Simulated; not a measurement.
# ZnIn2O4: the cell at several levels of theory, part 2 of 2

Plane waves.

### Step 4. Relaxation with PBEsol

The cell of step 2 is the starting point.

File input.yaml:

```yaml
crystal:
  lattice:
    - [0.0, 4.5221715773, 4.5221715773]
    - [4.5221715773, 0.0, 4.5221715773]
    - [4.5221715773, 4.5221715773, 0.0]
  atoms:
    - { symbol: Zn, position: [0.25, 0.25, 0.25] }
    - { symbol: Zn, position: [0.0, 0.0, 0.0] }
    - { symbol: In, position: [0.625, 0.625, 0.125] }
    - { symbol: In, position: [0.625, 0.125, 0.625] }
    - { symbol: In, position: [0.125, 0.625, 0.625] }
    - { symbol: In, position: [0.625, 0.625, 0.625] }
    - { symbol: O, position: [0.3811213922, 0.3811213922, 0.3811213922] }
    - { symbol: O, position: [0.8566358235, 0.3811213922, 0.3811213922] }
    - { symbol: O, position: [0.3811213922, 0.8566358235, 0.3811213922] }
    - { symbol: O, position: [0.3811213922, 0.3811213922, 0.8566358235] }
    - { symbol: O, position: [0.8688786078, 0.8688786078, 0.3933641765] }
    - { symbol: O, position: [0.8688786078, 0.3933641765, 0.8688786078] }
    - { symbol: O, position: [0.8688786078, 0.8688786078, 0.8688786078] }
    - { symbol: O, position: [0.3933641765, 0.8688786078, 0.8688786078] }
kpoints:
  mp_grid: { grid: [4, 4, 4] }
hamiltonian:
  xc: pbesol
scf:
  occupations: { method: fermi_dirac, width: 0.02 }
relax:
  f_tol: 0.005
  cell: {}
```

Log:

```text
Engine: dft, x86_64-unknown-linux-gnu
Pseudopotentials: kind: paw
Pseudopotential: Zn, paw, valence charge 12, recommended cutoff 420 eV (normal), Zn.paw
Pseudopotential: In, paw, valence charge 13, recommended cutoff 420 eV (normal), In.paw
Pseudopotential: O, paw, valence charge 6, recommended cutoff 420 eV (normal), O.paw
Functional definition: PBEsol
  exchange = pbesol_x
  correlation = pbesol_c
Crystal: 14 atoms, lattice volume = 184.957 Å³
Basis set: ecut = 420 eV, 3695 PW (Γ), exchange–correlation on 90×90×90 points (8 copies of the dense FFT grid, shifted against one another)
Bands: 76, of which v1, the nominal top of the filled ones, is band 62 counted from 1 (61 counted from 0)
Symmetry: 48 space group operations
Space group: Fd-3m (ITA 227), of the structure as read, at distance tolerance 5.7e-5 Å
k-points: 8 of 64
Non-local potential: Zn, projectors of the file, l = 0: 2, l = 1: 2, l = 2: 3, l = 3: 1
Non-local potential: In, projectors of the file, l = 0: 2, l = 1: 2, l = 2: 2, l = 3: 2
Non-local potential: O, projectors of the file, l = 0: 2, l = 1: 2, l = 2: 1
PAW form: soft (Blöchl's): semilocal exchange-correlation on the pseudo side does not see the compensation charge
PAW frozen core: Zn, regenerated for the run's functional, and the local potential with it (the file was generated under x = pbe(κ = 0.804, μ = 0.2195149727645171), c = pbe(β = 0.06672455060314922))
PAW frozen core: In, regenerated for the run's functional, and the local potential with it (the file was generated under x = pbe(κ = 0.804, μ = 0.2195149727645171), c = pbe(β = 0.06672455060314922))
PAW frozen core: O, regenerated for the run's functional, and the local potential with it (the file was generated under x = pbe(κ = 0.804, μ = 0.2195149727645171), c = pbe(β = 0.06672455060314922))
PAW one-centre angular grid: Zn, 590 points (default); XC on 64 Gauss nodes
PAW one-centre angular grid: In, 590 points (default); XC on 64 Gauss nodes
PAW one-centre angular grid: O, 110 points (default); XC on 64 Gauss nodes
Initial density: superposition of atomic densities (neutral atoms: chi_scale 0, normalization atom), corrected by the library's trained network
Initial wavefunctions: pseudopotential atomic-orbital guess
Functional: x = pbesol(κ = 0.804, μ = 0.12345679012345678), c = pbesol(β = 0.046)
SCF iter   1: F=—  HF=-33151.610482 eV  |F-HF|=—  |Δ(HF+E_count)|=         —  Δρ=1.68e-2  dr2=4.29e-1  ethr=1.77e-3  ⟨swp⟩=6.0  Hψ=2528  notcnv=0  defer=2
preconditioner: auto → Resta (q_TF=auto, 2.552 Å⁻¹)  ε∞=5.2  [insulator: Δε(μ)=0.934 eV  Ē_g=14.844 eV  σ=0.020 eV  W_gap=1.00  n_scr=58 (ndim 8)  ℏωp=30.4 eV  f_vac=0.047  D(μ)=0.00/eV (n_scr^D=0)  ε∞_Penn≈5.2]
SCF iter   2: F=—  HF=-33151.496347 eV  |F-HF|=—  |Δ(HF+E_count)|=   1.14e-1  Δρ=2.88e-3  dr2=7.35e-3  ethr=3.46e-4  ⟨swp⟩=2.2  Hψ=991  notcnv=0  defer=53
SCF iter   3: F=—  HF=-33151.495196 eV  |F-HF|=—  |Δ(HF+E_count)|=   1.15e-3  Δρ=1.18e-3  dr2=1.90e-3  ethr=5.92e-6  ⟨swp⟩=2.0  Hψ=1044  notcnv=0  defer=53
SCF iter   4: F=—  HF=-33151.495328 eV  |F-HF|=—  |Δ(HF+E_count)|=   1.32e-4  Δρ=3.43e-4  dr2=2.15e-4  ethr=1.54e-6  ⟨swp⟩=2.4  Hψ=922  notcnv=0  defer=53
SCF iter   5: F=—  HF=-33151.495036 eV  |F-HF|=—  |Δ(HF+E_count)|=   2.92e-4  Δρ=1.47e-4  dr2=3.37e-5  ethr=1.74e-7  ⟨swp⟩=2.2  Hψ=915  notcnv=0  defer=53
SCF iter   6: F=—  HF=-33151.495440 eV  |F-HF|=—  |Δ(HF+E_count)|=   4.04e-4  Δρ=6.59e-5  dr2=6.32e-6  ethr=2.72e-8  ⟨swp⟩=2.0  Hψ=827  notcnv=0  defer=53
SCF iter   7: F=—  HF=-33151.495445 eV  |F-HF|=—  |Δ(HF+E_count)|=   4.58e-6  Δρ=1.06e-5  dr2=2.24e-7  ethr=5.10e-9  ⟨swp⟩=2.0  Hψ=827  notcnv=0  defer=53
SCF iter   8: F=-33151.495445 eV  HF=-33151.495445 eV  |F-HF|=1.12e-8  |Δ(HF+E_count)|=   2.28e-7  Δρ=2.30e-6  dr2=1.31e-8  ethr=8.06e-11  ⟨swp⟩=4.0  Hψ=1904  notcnv=0
SCF 1 converged in 8 iterations: F = -33151.495445 eV  dr2 = 1.31e-8
relax step   1: F+E_penalty+E_count = -33151.49544508 eV  Δ(F+E_penalty+E_count) = +0.000e0 eV  max|allowed force component| = 4.794e-2 eV/Å  Δτ_max = 0.0000 Å  P = -5.727 GPa  Ω = 184.957 Å³  (8 SCF iters, dr2 threshold 1.00e-7 eV, accepted)
Crystal: 14 atoms, lattice volume = 178.393 Å³
Basis set: ecut = 420 eV, 3479 PW (Γ), exchange–correlation on 90×90×90 points (8 copies of the dense FFT grid, shifted against one another)
Initial density: handed on by an earlier stage of this run
Initial wavefunctions: those handed on with the density
iter 1 solved again at ethr=2.59e-5 eV; its pass at ethr=3.10e-3 eV (dr2=3.21e-2 eV) is discarded
SCF iter   1: F=—  HF=-33151.654471 eV  |F-HF|=—  |Δ(HF+E_count)|=         —  Δρ=4.44e-3  dr2=3.05e-2  ethr=2.59e-5  ⟨swp⟩=2.9  Hψ=2597  notcnv=0
preconditioner: auto → Resta (q_TF=auto, 2.568 Å⁻¹)  ε∞=5.2  [insulator: Δε(μ)=1.307 eV  Ē_g=15.178 eV  σ=0.020 eV  W_gap=1.00  n_scr=58 (ndim 8)  ℏωp=31.0 eV  f_vac=0.030  D(μ)=0.00/eV (n_scr^D=0)  ε∞_Penn≈5.2]
SCF iter   2: F=—  HF=-33151.646250 eV  |F-HF|=—  |Δ(HF+E_count)|=   8.22e-3  Δρ=1.30e-3  dr2=3.23e-3  ethr=2.46e-5  ⟨swp⟩=2.2  Hψ=1036  notcnv=0
SCF iter   3: F=—  HF=-33151.645878 eV  |F-HF|=—  |Δ(HF+E_count)|=   3.72e-4  Δρ=6.39e-4  dr2=9.91e-4  ethr=2.60e-6  ⟨swp⟩=3.0  Hψ=1040  notcnv=0
SCF iter   4: F=—  HF=-33151.645934 eV  |F-HF|=—  |Δ(HF+E_count)|=   5.57e-5  Δρ=3.18e-4  dr2=1.32e-4  ethr=7.99e-7  ⟨swp⟩=3.0  Hψ=1239  notcnv=0
SCF iter   5: F=—  HF=-33151.645959 eV  |F-HF|=—  |Δ(HF+E_count)|=   2.52e-5  Δρ=1.28e-4  dr2=2.39e-5  ethr=1.06e-7  ⟨swp⟩=2.0  Hψ=880  notcnv=0
SCF iter   6: F=—  HF=-33151.645954 eV  |F-HF|=—  |Δ(HF+E_count)|=   5.05e-6  Δρ=4.85e-5  dr2=2.79e-6  ethr=1.92e-8  ⟨swp⟩=2.0  Hψ=880  notcnv=0
SCF iter   7: F=-33151.645957 eV  HF=-33151.645957 eV  |F-HF|=1.98e-7  |Δ(HF+E_count)|=   2.83e-6  Δρ=8.87e-6  dr2=1.25e-7  ethr=1.13e-9  ⟨swp⟩=4.0  Hψ=1882  notcnv=0
SCF 2 converged in 7 iterations: F = -33151.645957 eV  dr2 = 1.25e-7
relax step   2: F+E_penalty+E_count = -33151.64595678 eV  Δ(F+E_penalty+E_count) = -1.505e-1 eV  max|allowed force component| = 1.129e-1 eV/Å  Δτ_max = 0.0043 Å  P = -0.060 GPa  Ω = 178.393 Å³  energy of the carried Pulay correction = +2.989e-2 eV  (7 SCF iters, dr2 threshold 1.40e-6 eV, accepted)
Crystal: 14 atoms, lattice volume = 177.948 Å³
iter 1 solved again at ethr=2.14e-7 eV; its pass at ethr=3.10e-3 eV (dr2=2.66e-4 eV) is discarded
SCF iter   1: F=—  HF=-33151.656525 eV  |F-HF|=—  |Δ(HF+E_count)|=         —  Δρ=7.67e-4  dr2=2.64e-4  ethr=2.14e-7  ⟨swp⟩=3.2  Hψ=2604  notcnv=0
preconditioner: auto → Resta (q_TF=auto, 2.569 Å⁻¹)  ε∞=5.2  [insulator: Δε(μ)=1.268 eV  Ē_g=15.160 eV  σ=0.020 eV  W_gap=1.00  n_scr=58 (ndim 8)  ℏωp=31.0 eV  f_vac=0.033  D(μ)=0.00/eV (n_scr^D=0)  ε∞_Penn≈5.2]
SCF iter   2: F=—  HF=-33151.656532 eV  |F-HF|=—  |Δ(HF+E_count)|=   7.49e-6  Δρ=4.11e-4  dr2=7.51e-5  ethr=2.13e-7  ⟨swp⟩=2.0  Hψ=896  notcnv=0
SCF iter   3: F=—  HF=-33151.656549 eV  |F-HF|=—  |Δ(HF+E_count)|=   1.67e-5  Δρ=1.16e-4  dr2=1.52e-5  ethr=6.06e-8  ⟨swp⟩=2.0  Hψ=866  notcnv=0
SCF iter   4: F=-33151.656544 eV  HF=-33151.656544 eV  |F-HF|=1.11e-7  |Δ(HF+E_count)|=   4.92e-6  Δρ=2.38e-5  dr2=5.09e-7  ethr=6.42e-10  ⟨swp⟩=3.1  Hψ=2494  notcnv=0
SCF 3 converged in 4 iterations: F = -33151.656544 eV  dr2 = 5.09e-7
relax step   3: F+E_penalty+E_count = -33151.65654398 eV  Δ(F+E_penalty+E_count) = -1.059e-2 eV  max|allowed force component| = 2.024e-2 eV/Å  Δτ_max = 0.0092 Å  P = -0.025 GPa  Ω = 177.948 Å³  energy of the carried Pulay correction = +3.196e-2 eV  (4 SCF iters, dr2 threshold 7.96e-7 eV, accepted)
[... 9 lines left out ...]
relax step   4: F+E_penalty+E_count = -33151.65738308 eV  Δ(F+E_penalty+E_count) = -8.391e-4 eV  max|allowed force component| = 2.317e-4 eV/Å  Δτ_max = 0.0020 Å  P = +0.004 GPa  Ω = 177.829 Å³  energy of the carried Pulay correction = +3.251e-2 eV  (5 SCF iters, dr2 threshold 2.56e-8 eV, accepted)
[... 10 lines left out ...]
relax step   5: F+E_penalty+E_count = -33151.63155249 eV  Δ(F+E_penalty+E_count) = +2.583e-2 eV  max|allowed force component| = 4.955e-4 eV/Å  Δτ_max = 0.0000 Å  P = -0.231 GPa  Ω = 177.829 Å³  stress off target by 2.31e-1 GPa  SCF on the basis re-selected at this cell (its energy is not comparable with the rows above)  (7 SCF iters)
[... 10 lines left out ...]
relax step   6: F+E_penalty+E_count = -33151.63301858 eV  Δ(F+E_penalty+E_count) = -1.466e-3 eV  max|allowed force component| = 3.126e-4 eV/Å  Δτ_max = 0.0004 Å  P = +0.013 GPa  Ω = 177.549 Å³  energy of the carried Pulay correction = +1.275e-3 eV  (5 SCF iters, dr2 threshold 1.34e-7 eV, accepted)
iter 1 solved again at ethr=6.19e-8 eV; its pass at ethr=3.10e-3 eV (dr2=7.67e-5 eV) is discarded
SCF iter   1: F=—  HF=-33151.631594 eV  |F-HF|=—  |Δ(HF+E_count)|=         —  Δρ=1.37e-5  dr2=8.91e-8  ethr=6.19e-8  ⟨swp⟩=3.4  Hψ=4185  notcnv=0
preconditioner: auto → Resta (q_TF=auto, 2.570 Å⁻¹)  ε∞=5.2  [insulator: Δε(μ)=1.275 eV  Ē_g=15.175 eV  σ=0.020 eV  W_gap=1.00  n_scr=58 (ndim 8)  ℏωp=31.0 eV  f_vac=0.032  D(μ)=0.00/eV (n_scr^D=0)  ε∞_Penn≈5.2]
SCF iter   2: F=—  HF=-33151.631973 eV  |F-HF|=—  |Δ(HF+E_count)|=   3.79e-4  Δρ=7.92e-6  dr2=4.54e-8  ethr=7.18e-11  ⟨swp⟩=2.1  Hψ=1114  notcnv=0
SCF iter   3: F=—  HF=-33151.631973 eV  |F-HF|=—  |Δ(HF+E_count)|=   9.78e-9  Δρ=3.82e-6  dr2=1.01e-8  ethr=3.66e-11  ⟨swp⟩=2.0  Hψ=849  notcnv=0
SCF iter   4: F=—  HF=-33151.631973 eV  |F-HF|=—  |Δ(HF+E_count)|=   9.24e-9  Δρ=2.12e-6  dr2=3.74e-9  ethr=8.12e-12  ⟨swp⟩=2.0  Hψ=867  notcnv=0
SCF iter   5: F=—  HF=-33151.631973 eV  |F-HF|=—  |Δ(HF+E_count)|=   1.48e-9  Δρ=4.49e-7  dr2=5.04e-10  ethr=3.01e-12  ⟨swp⟩=2.0  Hψ=859  notcnv=0
SCF iter   6: F=-33151.631973 eV  HF=-33151.631973 eV  |F-HF|=1.46e-11  |Δ(HF+E_count)|=  4.29e-10  Δρ=7.96e-8  dr2=1.14e-11  ethr=1.00e-12  ⟨swp⟩=4.0  Hψ=1901  notcnv=0
SCF 7 converged in 6 iterations: F = -33151.631973 eV  dr2 = 1.14e-11
relax step   7: F+E_penalty+E_count = -33151.63197339 eV  Δ(F+E_penalty+E_count) = +1.045e-3 eV  max|allowed force component| = 3.498e-4 eV/Å  Δτ_max = 0.0000 Å  P = +0.007 GPa  Ω = 177.549 Å³  stress off target by 7.04e-3 GPa  SCF on the basis re-selected at this cell (its energy is not comparable with the rows above)  (6 SCF iters)
basis re-selected at this cell: Δ(F+E_penalty+E_count) = +1.045e-3 eV, ΔP = -0.006 GPa vs the last step (what re-selecting the basis moved, of the pressure what is left beyond the Pulay correction that the steps carried, after the strain that the cell walked since its last selection, with what the two solves' SCF thresholds leave and, on support functions, any second-order correction that the steps lacked; it is no measure of the basis error at this ecutwfc). This SCF's stress stands 7.04e-3 GPa from its target on what of the cell is left free (relax.cell.stress_tol is 5.00e-2 GPa) and its largest allowed force component is 3.50e-4 eV/Å (relax.f_tol is 5.00e-3 eV/Å): within both
SCF converged after 6 iterations
Free energy (F): -33151.631973 eV
Harris-Foulkes:  -33151.631973 eV  (|F-HF|=1.46e-11)
Internal energy: -33151.631973 eV  (E = F + TS)
E sigma→0 (E₀):  -33151.631973 eV
Fermi energy:    8.589916 eV
--- Per-component energies (eV) ---
  E_band       = 49.477610
  E_kinetic    = 2639.690438
  E_local      = -10106.974841  (includes V_loc(G=0)·N_el)
  E_nonlocal   = 3119.582192
  E_hartree    = 3989.984731
  E_xc         = -1699.256610
  E_vxc        = -1242.734865  (∫ρ·V_xc dr)
  E_paw        = -21169.470409  (= ΣΔE_a)
  E_vpaw       = -2340.073234  (= ΣTr[D̂ρ^β])
  E_aug_tail   = 0.018601  (compensation charges beyond the density's cutoff)
  E_ewald      = -9928.026699
  E_core_change = 2.820623  (= ΣΔE_core)
  E_smearing   = -0.000000  (= −TS)
  E_closure    = -0.000000  (closes the sum)
  Σ components = -33151.631973   (vs F -33151.631973, Δ=0.00e0)
--- Forces (eV/Å), atoms counted from 1 ---
  atom   1  Zn     0.00000000    -0.00000000    -0.00000000
  atom   2  Zn    -0.00000000     0.00000000     0.00000000
  atom   3  In     0.00000000    -0.00000000    -0.00000000
  atom   4  In     0.00000000    -0.00000000    -0.00000000
  atom   5  In     0.00000000    -0.00000000     0.00000000
  atom   6  In     0.00000000    -0.00000000     0.00000000
  atom   7  O     -0.00034982    -0.00034982    -0.00034982
  atom   8  O     -0.00034982     0.00034982     0.00034982
  atom   9  O      0.00034982    -0.00034982     0.00034982
  atom  10  O      0.00034982     0.00034982    -0.00034982
  atom  11  O     -0.00034982    -0.00034982     0.00034982
  atom  12  O     -0.00034982     0.00034982    -0.00034982
  atom  13  O      0.00034982     0.00034982     0.00034982
  atom  14  O      0.00034982    -0.00034982    -0.00034982
  max |Σ_I F_I| component: 1.70e-17 eV/Å
--- Stress (GPa, compression-positive) ---
        0.007037      -0.000000      -0.000000
       -0.000000       0.007037      -0.000000
       -0.000000      -0.000000       0.007037
  P = ⅓ Tr σ = 0.0070 GPa (0.070 kbar)
--- Band table (eV; the first three rows and the last of 8) ---
  k-point 0: bands = ["-9.6945", "-9.0149", "-9.0149", "-9.0149", "-8.6355", "-8.4754", "-8.4754", "-8.4754", "-4.7009", "-4.5199", "-4.5199", "-4.2698", "-4.2698", "-4.2698", "-4.1763", "-4.1763", "-4.1763", "-4.0286", "-4.0286", "-3.9889", "-3.9889", "-3.9889", "-3.7551", "-3.7551", "-3.7551", "-3.1331", "-3.1331", "-3.1331", "2.3887", "2.6283", "2.9639", "2.9639", "2.9639", "3.1171", "3.1171", "3.4803", "3.4803", "3.4803", "3.6536", "3.6536", "3.6536", "3.8860", "3.8860", "4.8168", "4.8168", "5.7929", "5.7929", "5.7929", "6.1360", "6.1360", "6.1360", "7.4318", "7.4318", "7.4318", "7.6062", "7.6062", "7.6062", "7.7798", "7.7798", "7.7798", "7.9158", "7.9158", "9.1952", "12.6184", "13.4209", "13.4209", "13.4209", "14.2962", "14.2962", "14.2962", "15.9988", "17.3589", "17.3589", "17.3589", "17.9550", "18.7603"]
  k-point 1: bands = ["-9.5676", "-9.0305", "-8.9591", "-8.9591", "-8.7420", "-8.5498", "-8.5498", "-8.5193", "-4.6248", "-4.4624", "-4.4624", "-4.2549", "-4.2282", "-4.2282", "-4.1780", "-4.1150", "-4.1150", "-4.0607", "-3.9992", "-3.9992", "-3.9860", "-3.9860", "-3.8230", "-3.8230", "-3.7551", "-3.2837", "-3.2837", "-3.1660", "2.4678", "2.5652", "2.9035", "2.9035", "3.0963", "3.3400", "3.3400", "3.6404", "3.6404", "3.6733", "3.6733", "3.8350", "3.8603", "3.8603", "3.9083", "4.8340", "4.8340", "5.5289", "5.7402", "5.7402", "6.1352", "6.1352", "6.2435", "6.3606", "7.0119", "7.2824", "7.2824", "7.3381", "7.3381", "7.5880", "7.5880", "7.6446", "7.8932", "7.8932", "10.3896", "12.9679", "13.8655", "13.8655", "13.8792", "14.2366", "14.9217", "14.9217", "16.0838", "17.2445", "17.2445", "17.4220", "18.0358", "18.6294"]
  k-point 2: bands = ["-9.3571", "-9.0162", "-9.0038", "-8.8715", "-8.8715", "-8.6556", "-8.6556", "-8.5202", "-4.5227", "-4.4144", "-4.4144", "-4.2179", "-4.1840", "-4.1798", "-4.1122", "-4.1122", "-4.0904", "-4.0904", "-4.0161", "-4.0161", "-3.9780", "-3.9780", "-3.8026", "-3.8026", "-3.7551", "-3.5085", "-3.5085", "-3.1952", "2.5197", "2.5377", "2.9032", "2.9032", "3.3891", "3.3932", "3.3932", "3.7060", "3.7060", "3.7981", "3.7981", "3.8932", "4.2197", "4.2197", "4.4491", "4.4491", "4.5890", "5.2622", "5.6025", "5.8554", "5.8554", "6.2014", "6.2466", "6.2466", "6.3753", "6.9149", "6.9149", "6.9989", "6.9989", "7.4855", "7.5067", "7.5067", "7.9202", "7.9202", "11.8866", "12.2085", "14.4024", "14.4024", "14.5414", "14.6215", "15.5971", "15.5971", "16.0851", "17.6066", "17.6066", "17.6125", "17.6125", "17.6993"]
  k-point 7: bands = ["-9.1251", "-9.1251", "-8.9340", "-8.9340", "-8.7597", "-8.7597", "-8.6790", "-8.6790", "-4.3651", "-4.3651", "-4.3136", "-4.3136", "-4.2552", "-4.2552", "-4.0902", "-4.0902", "-4.0573", "-4.0573", "-4.0092", "-4.0092", "-3.9369", "-3.9369", "-3.8975", "-3.8975", "-3.6328", "-3.6328", "-3.4155", "-3.4155", "2.5145", "2.5145", "3.0375", "3.0375", "3.3736", "3.3736", "3.6579", "3.6579", "3.6626", "3.6626", "3.9398", "3.9398", "4.6288", "4.6288", "4.6455", "4.6455", "5.1230", "5.1230", "5.2497", "5.2497", "5.4478", "5.4478", "6.5064", "6.5064", "6.5372", "6.5372", "6.9242", "6.9242", "7.1241", "7.1241", "7.1791", "7.1791", "7.7446", "7.7446", "13.0292", "13.0292", "13.5821", "13.5821", "15.1662", "15.1662", "16.6904", "16.6904", "16.7372", "16.7372", "17.1446", "17.1446", "18.0799", "18.0799"]
--- Relaxed structure (5 steps of the walk, 5 accepted, 2 SCFs on fresh bases) ---
  F+E_penalty+E_count = -33151.63197339 eV   max|allowed force component| = 3.498e-4 eV/Å   (the final SCF, on the basis selected at the relaxed cell)
  cell:  # Å, volume = 177.5490 Å³
    - [5.859677837829928e-34, 4.460971311462103, 4.460971311462103]
    - [4.460971311462103, -5.859677837829928e-34, 4.460971311462103]
    - [4.460971311462103, 4.460971311462103, -6.751367943586657e-34]
  atoms:
    - { symbol: Zn, position: [0.25, 0.25, 0.25] }
    - { symbol: Zn, position: [1.2950919058729017e-19, 3.746133612029079e-20, -3.1039392785383663e-20] }
    - { symbol: In, position: [0.6249999999999999, 0.6249999999999999, 0.125] }
    - { symbol: In, position: [0.6249999999999999, 0.125, 0.6249999999999998] }
    - { symbol: In, position: [0.125, 0.6249999999999999, 0.6249999999999998] }
    - { symbol: In, position: [0.6249999999999999, 0.6249999999999999, 0.6249999999999999] }
    - { symbol: O, position: [0.3806530042382217, 0.3806530042382217, 0.3806530042382217] }
    - { symbol: O, position: [0.8580409872853345, 0.3806530042382217, 0.3806530042382217] }
    - { symbol: O, position: [0.3806530042382217, 0.8580409872853345, 0.3806530042382217] }
    - { symbol: O, position: [0.3806530042382217, 0.3806530042382217, 0.8580409872853345] }
    - { symbol: O, position: [0.8693469957617781, 0.8693469957617781, 0.3919590127146655] }
    - { symbol: O, position: [0.8693469957617781, 0.3919590127146655, 0.8693469957617782] }
    - { symbol: O, position: [0.8693469957617781, 0.8693469957617781, 0.8693469957617781] }
    - { symbol: O, position: [0.3919590127146655, 0.8693469957617781, 0.8693469957617782] }
```

Wall time 8 s (1 × NVIDIA H100 80GB HBM3 with 2 threads of AMD EPYC 7R13 (Zen 3), shared host); peak host memory 1.1 GiB.

Step by step:

```
step  energy change (meV/atom)  largest force (eV/Å)  pressure (GPa)  volume (Å³/atom)
   1                       0.0                0.0479           -5.73            13.211
   2                     -10.8                0.1129           -0.06            12.742
   3                     -11.5                0.0202           -0.03            12.711
   4                     -11.6                0.0002            0.00            12.702
   5                      -9.7                0.0005           -0.23            12.702
   6                      -9.8                0.0003            0.01            12.682
   7                      -9.8                0.0003            0.01            12.682
```

Steps 5, 7 solve the same cell on a plane-wave basis chosen anew, so the energy can jump there without a move.

The table lists every geometry solved, with passes on a fresh basis, whose energies don't compare exactly with the rows above.

|  | before | after | change |
| --- | --- | --- | --- |
| a (Å) | 9.044 | 8.922 | -1.35 % |
| volume (Å³/atom) | 13.211 | 12.682 | -4.01 % |
| shortest distance (Å) | 2.054 | 2.019 | -1.71 % |
| space group | Fd-3m | Fd-3m | same |

### Step 5. Results

The summary covers parts 1 to 2.

```
 level  a (Å)  volume (Å³/atom)  space group  SCF geometries
   PBE  9.044            13.211        Fd-3m               4
r2SCAN  8.925            12.695        Fd-3m               5
PBEsol  8.922            12.682        Fd-3m               7
```

The first relaxation changed the volume by -0.4 % from the start. The volume runs from PBEsol (least) to PBE (most), a spread of 4.2 %, or 1.4 % in length if all axes shared it alike.
